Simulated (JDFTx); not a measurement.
Crystal: HfPt.

```
Pt Hf
1.0
     3.23000    0.00000    0.00000
     0.00000    3.23000    0.00000
     0.00000    0.00000    3.23000
Pt Hf
1 1
Direct
  0.50000 0.50000 0.50000
  0.00000 0.00000 0.00000
```

| Quantity | Value |
| --- | --- |
| Program | JDFTx 1.7.0 (patched build) |
| Task | single point |
| Functional | PBE |
| Potentials or basis | PseudoDojo-SR-PBE-0.5-standard |
| Cutoff | 1143 eV |
| Density cutoff | 9143 eV |
| k mesh | 8 × 8 × 8 |
| Occupations | fermi-dirac, width 0.05 eV |
| Spin | no spin polarisation |

On this cell: pressure 21.1 GPa; largest force zero by symmetry; band gap on the k mesh none (metal or under the smearing width).

The same run follows on a disturbed copy (atoms moved at random, drawn with an rms of 0.05 Å):

```
Pt Hf
1.0
     3.23000    0.00000    0.00000
     0.00000    3.23000    0.00000
     0.00000    0.00000    3.23000
Pt Hf
1 1
Direct
  0.51942 0.50467 0.49594
  0.98544 0.99945 0.99670
```

Question: What does the disturbed cell give?

Answer: The energy (extrapolated to zero smearing) moves by +20.1 meV/atom; pressure 22.0 GPa; largest force 0.728 eV/Å; band gap on the k mesh none (metal or under the smearing width).

Forces on the atoms (eV/Å):
```
Pt  -0.719 -0.112  0.016
Hf   0.718  0.112 -0.016
```

Stress tensor (GPa, compression positive):
```
21.56  0.15 -0.02
 0.15 22.24  0.00
-0.02  0.00 22.26
```

Caveats: so large a pressure means that the cell lies far from this level's equilibrium, or that cutoff or potentials fall short (some runs).

Run times: of two timed runs behind this (PBE single point; inputs of 2 atoms), the shorter took 61 s of wall time and the longer 6.6 min, on one thread of Intel Xeon 6975P-C (Granite Rapids). Launch command: `jdftx -c 1 -i HfPt.in -o HfPt.out`. The hosts were shared with other jobs.
